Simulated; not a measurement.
# Hf₃N₄: how the energy converges with the cutoff

Hf₃N₄, P1, a = 8.583 Å, b = 8.593 Å, c = 8.628 Å, α, β, γ = 22.5°, 23.0°, 22.9°. The program: PBE, PAW, cutoff varied, Γ-centred 8×8×8 mesh on 7 atoms, Gaussian smearing 0.02 eV; no spin polarisation. Single points at one geometry with displaced atoms, the cutoff alone changed; ΔE is the energy at zero smearing over the run at 600 eV. The runs up to 350 eV lie under the cutoff recommended for these PAW datasets.

```
cutoff (eV)  ΔE (meV/atom)
        200        4275.60
        250         999.80
        300         203.75
        350          40.35
        420              ?
```

Q: Assume ΔE falls exponentially with the cutoff, fit y = ln ΔE against x, the cutoff in eV, to the other rows, and predict the missing value.

A: y = 8.361, 6.908, 5.317, 3.698. Means x = 275.0, y = 6.0710; Σ(Δx)² = 12500, ΣΔxΔy = -389.5; the slope is their ratio. y = 14.64 − 0.03116 x, a factor of ten per 74 eV. At 420 eV this gives ΔE = 4.72 meV/atom. The run gave 3.63, a ratio of 1.30. Between neighbouring rows the decay runs from a factor of ten per 67 eV to one per 79 eV, so one exponential is only a rough guide.

Cost: 6 runs of about 16 core-minutes in all, on Intel Xeon Processor @ 2.50GHz (Skylake/Cascade Lake) (shared hosts).